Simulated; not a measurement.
YbP: the effect of target pressure

Crystal: YbP.

```xyz
2
Lattice="0.0000 2.7757 2.7757 2.7757 0.0000 2.7757 2.7757 2.7757 0.0000" Properties=species:S:1:pos:R:3 pbc="T T T"
Yb    2.7757    2.7757    2.7757
P     0.0000    0.0000    0.0000
```

Alike in all runs:

```yaml
Program: an electronic-structure code
Task: relaxation of cell and atoms
Functional: PBE
Potentials_or_basis: built-in PAW
Cutoff: "420 eV (not typed: the program's choice for these potentials)"
k_mesh: 8 × 8 × 8
Occupations: fermi-dirac, width 0.05 eV
Spin: collinear spin, ferromagnetic start
Starting_moments: "[1.0, 0.0] μB"
```

Each run relaxes the cell or the atoms first.

| target pressure | relaxed volume (Å³/atom) |
| --- | --- |
| 0 GPa | 22.13 |
| 2 GPa | 21.51 |
| 5 GPa | 20.71 |
| 10 GPa | 19.65 |
| 20 GPa | 18.03 |
| 30 GPa | ? |

What does the run with target pressure 30 GPa give?

Relaxed volume 16.86 Å³/atom.

Worked out: In Murnaghan's law V^(-B') rises as a straight line in P. The other rows fit best with B' = 3.3, V0 = 22.12 Å³/atom and B0 = 69 GPa, which gives 16.87 Å³/atom at 30 GPa, against the run's 16.86.

Caveats: the plane-wave basis is chosen anew once the cell has moved, so the energies of steps on either side of that aren't comparable; without U or exact exchange the f levels are misplaced, which can shift volumes; the starting moments weren't kept; the volume moved by over 15 % (some runs).

Timing: 6 timed runs behind this (PBE cell relaxation; inputs of 2 atoms) needed 12 to 18 s of wall time each (median 15 s), on 2 threads of Arm Neoverse V1. Launch command: `dft run input.yaml --threads 2 --pin off --max-ram 5632MiB --backend cpu --events-out ev --progress --plain --runs-dir out`. The hosts were shared with other jobs. The program was a development build.
